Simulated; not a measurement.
**Ga2Cu: enthalpy against pressure**

Ga2Cu, P4/mmm, a = 2.820 Å, c = 5.734 Å. The structure is a COD entry; whether it is the stable form wasn't checked. The program: r2SCAN, PAW, 500 eV, Γ-centred 16×16×8 mesh on 3 atoms, Gaussian smearing 0.10 eV; no spin polarisation. Cell and atoms are relaxed at each pressure, and no other structure is tried, so the rows at high pressure may lie past a change of phase. y is the enthalpy over the state at zero pressure; there V0 = 15.203 Å³/atom. The pressures are the targets, met within 0.04 GPa.

| P (GPa) | y (eV/atom) |
| --- | --- |
| -3.0 | -0.2895 |
| 0.0 | 0.0000 |
| 3.0 | 0.2802 |
| 8.0 | 0.7305 |
| 15.0 | 1.3329 |
| 30.0 | ? |
| 60.0 | 4.7481 |

Task: Fit y = c1 P + c2 P² + c3 P³ to the other rows, say what c1 and c2 mean, and predict the missing value.

Result: Least squares on the rows shown. y = 0.094791 P − 0.00044272 P² + 3.0297×10⁻⁶ P³. Since dH/dP = V, c1 is V0: 0.094791 eV/GPa × 160.2 = 15.186 Å³ against 15.203; c2 = −V0/(2B0) gives B0 = 107 GPa, where a Birch–Murnaghan fit to the volumes of the same runs (not shown) gives 92 GPa: a cubic over this range folds the higher terms into c2. Above P = −c2/(3 c3) = 49 GPa the cubic's slope, the volume, would rise with pressure, so the form fails there. At P = 30.0 the fit asked for gives 2.5271 eV/atom. The run gave 2.5442 eV/atom, so the fit is 0.0171 eV/atom too low, 0.34 % of the span of the series, against an rms of 0.0007 eV/atom on the fitted rows. With a term in P⁴ added, a fit to the same known rows predicts 2.5537 eV/atom, a smaller miss on the other side.

Timing: 7 of the runs behind this (inputs of 3 atoms) took 1.8 to 2.4 min of wall time each (median 2.2 min), on one thread of Arm Neoverse V2 or Intel Xeon Platinum 8259CL (Skylake/Cascade Lake). Among them: r2SCAN cell relaxation, 2.2 min. Launch command: `dft run input.yaml --threads 1 --pin off --max-ram 2560MiB --backend cpu --events-out ev --progress --plain --runs-dir out`. The hosts were shared with other jobs. The program was a development build.
